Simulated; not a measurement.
LaNiC2:

```
La Ni C
1.0
     3.99680    0.00000    0.00000
     0.00000    2.26940    3.05973
     0.00000   -2.26940    3.05973
La Ni C
1 1 2
Direct
  0.00000 0.00054 0.00054
  0.50000 0.61158 0.61158
  0.50000 0.15180 0.45108
  0.50000 0.45108 0.15180
```

The cell is a database's computed one.

Base run:

```yaml
Program: an electronic-structure code
Functional: PBEsol
Potentials_or_basis: built-in PAW
Cutoff: "420 eV (not typed: the program's choice for these potentials)"
k_mesh: 7 × 7 × 7
Occupations: fermi-dirac, width 0.05 eV
Spin: collinear spin, ferromagnetic start
Starting_moments: "[0.0, 1.0, 0.0, 0.0] μB"
```

Its results: band gap on the k mesh none (metal or under the smearing width); pressure -3.7 GPa; net moment 0.00 μB per cell; largest force 0.235 eV/Å.

Task: The run is repeated on the same cell with these changes: functional from PBEsol to r2SCAN; cutoff from 420 eV (not typed: the program's choice for these potentials) to 500 eV (not typed: the program's choice for these potentials). What comes out?

Result: Band gap on the k mesh none (metal or under the smearing width); pressure 0.1 GPa; net moment 0.00 μB per cell; largest force 0.121 eV/Å.

Caveats: the PAW data sets come from PBE, with cores solved anew for the run's functional, which leaves a small shift of forces and pressure; the starting moments weren't kept; spin-orbit coupling is left out, which moves the levels of the heavy elements (some runs); the magnetic or orbital state may not be the lowest (some runs).

Of two timed runs behind this (inputs of 4 atoms), the shorter took 33 s of wall time and the longer 86 s, on 2 threads of Arm Neoverse V1. Among them: PBEsol band structure, 33 s. Launch command: `dft run input.yaml --threads 2 --pin off --max-ram 5120MiB --backend cpu --events-out ev --progress --plain --runs-dir out`. The hosts were shared, so the times are rough. The program was a development build.
